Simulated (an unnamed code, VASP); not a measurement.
One calculation of CuO, two programs

```
Cu O
1.0
     0.00000    2.14475    2.14475
     2.14475    0.00000    2.14475
     2.14475    2.14475    0.00000
Cu O
1 1
Direct
  0.00000 0.00000 0.00000
  0.50000 0.50000 0.50000
```

Alike in both runs: task single point; functional PBE; k mesh 18 × 18 × 18; occupations gaussian, width 0.1 eV; no spin polarisation.

```csv
,VASP,unnamed code
version,VASP 6.6.1,unnamed code
potentials or method,"VASP PAW PBE potentials, release 64 (Cu, O)","scalar-relativistic, plane waves, PAW"
plane-wave cutoff (eV),520,420
valence electrons in the cell,17,25
```

The unnamed code gave:

* gap on the k mesh at the Fermi level (eV): none
* pressure (GPa): -5.2

Task: What did VASP give for the same quantities?

Result: gap on the k mesh at the Fermi level (eV): none; pressure (GPa): -5.1.

A gap of «none» marks a metal or a gap that the smearing closes. The two sets of potentials don't hold the same shells in valence.

Caveats: an odd number of electrons without spin polarisation forces a metal; a magnetic or distorted state may lie lower; the run has no spin polarisation; semilocal functionals often make such compounds metallic where correlation or magnetic order opens a gap, which also shifts bond lengths.

Run times:

|  | VASP | unnamed code |
| --- | --- | --- |
| wall time | not given | 7.9 s |
| run on | 1 core | 1 thread |
| processor | Intel Xeon Platinum 8488C (Sapphire Rapids) | not recorded |
| launch command | `mpirun -np 1 vasp_std > vasp.out` | `dft run input.yaml --threads 1 --pin off --max-ram 2560MiB --backend cpu --events-out ev --progress --plain --runs-dir out` |

Each time is that of a single run on a host shared with other jobs, which can slow it. A run may also have computed things that aren't shown. The unnamed code was a development build.
